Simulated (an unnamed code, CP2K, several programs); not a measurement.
Energy against volume for a 10-atom cell of Ba2ZnSb2 from a published structure, at fixed shape and fractional coordinates, computed by several methods (PBE and r2SCAN, where shown, with plane waves in the unnamed code); the cell shown is that of r2SCAN. With free coordinates or axes held, a curve is too stiff, and on another method's shape its minimum isn't the method's own volume. It is orthorhombic, Ibam (No. 72); a = 7.244 Å, b = 14.248 Å, c = 7.013 Å in the conventional setting, 36.19 Å³ an atom. Around Ba lie 2 Zn at 3.38 Å and 6 Sb at 3.57–3.64 Å; around Zn lie 4 Sb at 2.78 Å and 4 Ba at 3.38 Å; around Sb lie 2 Zn at 2.78 Å and 6 Ba at 3.57–3.64 Å. Computed at 0 K without zero-point motion; spin polarisation is off. Energies count from each curve's lowest point; fits are third-order Birch-Murnaghan.

Space group Ibam (No. 72). a = 7.244 Å, b = 14.248 Å, c = 7.013 Å, α = 90.00°, β = 90.00°, γ = 90.00°
```json
{"atom": "Ba", "site": "8j", "symmetry": "..m", "x": "0.7957", "y": "0.8636", "z": "0.5000"}
{"atom": "Zn", "site": "4b", "symmetry": "222", "x": "0.5000", "y": "0.0000", "z": "0.2500"}
{"atom": "Sb", "site": "8j", "symmetry": "..m", "x": "0.7953", "y": "0.6101", "z": "0.5000"}
```

PBE, on the shape of its own relaxed cell:
```
V (Å³/atom)  E (meV/atom)
     34.273         15.90
     35.367          3.77
     36.461          0.00
     37.555          3.33
     38.649         12.69
```
V₀ = 36.47 Å³ an atom and B₀ = 35 GPa.

PBE/SZV (CP2K), on the shape of the cell shown:
```
V (Å³/atom)  E (meV/atom)
     31.845        273.18
     34.016        133.64
     36.187         51.47
     38.359         10.66
     40.530          0.00
```
The lowest point is an end point, so the minimum isn't bracketed.

r2SCAN, on the shape of its own relaxed cell:
```csv
V (Å³/atom),E (meV/atom)
34.016,17.14
35.102,4.05
36.187,0.00
37.273,3.65
38.359,13.85
```
V₀ = 36.19 Å³ an atom and B₀ = 38 GPa.

light PBE (260 eV, its own mesh), on the shape of the cell shown:
```
V (Å³/atom)  E (meV/atom)
     33.292         43.90
     34.740         21.70
     36.187          6.68
     37.635          0.00
     39.082          7.81
     40.530         31.26
```
The points scatter about a smooth fit, as a low cutoff and a light mesh can make them, so no fit is quoted.

PBE/DZVP (CP2K), on the shape of the cell shown:
```tsv
V (Å³/atom)	E (meV/atom)
31.845	118.14
34.016	38.68
36.187	3.26
38.359	0.00
40.530	20.92
```
V₀ = 37.50 Å³ an atom and B₀ = 34 GPa.

Wall-clock times with 10 atoms in the input, where recorded: PBE single point in the unnamed code (11 runs), 2.2 to 21 s each; r2SCAN single point in the unnamed code (5 runs), 40 to 47 s each. They ran on 2 threads of Arm Neoverse V1. Each time covers all that its run computed. The hosts were shared, so the times are rough. The unnamed code was a development build.
